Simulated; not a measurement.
Level of theory: DFT PBE, scalar-relativistic, plane waves, PAW. All cells share a 420 eV cutoff and Γ-centred k meshes spaced at most about 0.3 Å⁻¹ (about 0.25 or finer for metals, 2π included). No spin polarisation.

Each guess is relaxed in cell and atoms at zero pressure, on a coarse mesh first where it starts far from rest and then on a converged one. The steps can't lower the symmetry of the start, but it can rise. Energies are static (0 K, no zero-point motion).

Two unrelaxed guesses for Nb2B3:

Guess 1.

```yaml
crystal:
  lattice:
    - [4.03750, 0.00000, 0.00000]
    - [-2.01875, 3.49657, 0.00000]
    - [0.00000, 0.00000, 3.88286]
  atoms:
    - { symbol: Nb, position: [0.33333, 0.66667, 0.00000] }
    - { symbol: Nb, position: [0.66667, 0.33333, 0.00000] }
    - { symbol: B, position: [0.33333, 0.66667, 0.50000] }
    - { symbol: B, position: [0.66667, 0.33333, 0.50000] }
    - { symbol: B, position: [0.00000, 0.00000, 0.00000] }
```

Guess 2.

```yaml
crystal:
  lattice:
    - [2.98233, 0.00000, 0.00000]
    - [0.00000, 2.98233, 0.00000]
    - [0.00000, 0.00000, 6.14666]
  atoms:
    - { symbol: Nb, position: [0.50000, 0.00000, 0.47383] }
    - { symbol: Nb, position: [0.00000, 0.50000, 0.47383] }
    - { symbol: B, position: [0.50000, 0.00000, 0.84352] }
    - { symbol: B, position: [0.00000, 0.50000, 0.84352] }
    - { symbol: B, position: [0.00000, 0.00000, 0.97234] }
```

**Question.** Do they relax into the same structure? If not, which is lower?

**Answer.** No. Guess 2 ends lower, by 0.39 eV/atom. Guess 1: P6/mmm at 11.0 Å³/atom → P6/mmm at 14.9 Å³/atom; Guess 2: P4mm at 10.9 Å³/atom → P4mm at 12.6 Å³/atom. Counting B atoms around Nb (those within 1.25 times the shortest such distance or 1.15 times the sum of covalent radii; a plus sign parts nearer from farther groups), the end of guess 1 has Nb 2+3 and the end of guess 2 has Nb 4. The end of guess 2 holds B–B nets (shortest 1.93 Å); in the end of guess 1 the shortest B–B distance is 2.50 Å. End of guess 1. Conventional cell: a = 4.334 Å, c = 4.581 Å. Around Nb lie 2 B at 2.29 Å, 3 Nb at 2.50 Å and 3 B at 2.50 Å; around B on a site of symmetry -6m2 lie 2 Nb at 2.29 Å and 3 B at 2.50 Å; B on a site of symmetry 6/mmm has 6 Nb at 2.50 Å. End of guess 2. Conventional cell: a = 3.686 Å, c = 4.638 Å. Nb is surrounded by 2 B at 2.30–2.34 Å, 2 B at 2.54 Å and 4 Nb at 2.61 Å; B on a site of symmetry 2mm is surrounded by 2 B at 1.93 Å and 2 Nb at 2.30–2.34 Å; around B on a site of symmetry 4mm lie 4 B at 1.93 Å and 4 Nb at 2.54 Å.

Ends held by symmetry can be saddle points. Neither end is the lowest form computed: that has space group Cmcm (No. 63), is reached from a Materials Project cell and lies 1.77 eV/atom below the better end. Even the lowest of the cells shown lies +0.99 eV/atom against the elements. Some candidate types were left out of the draw beforehand, so a known form may be missing.
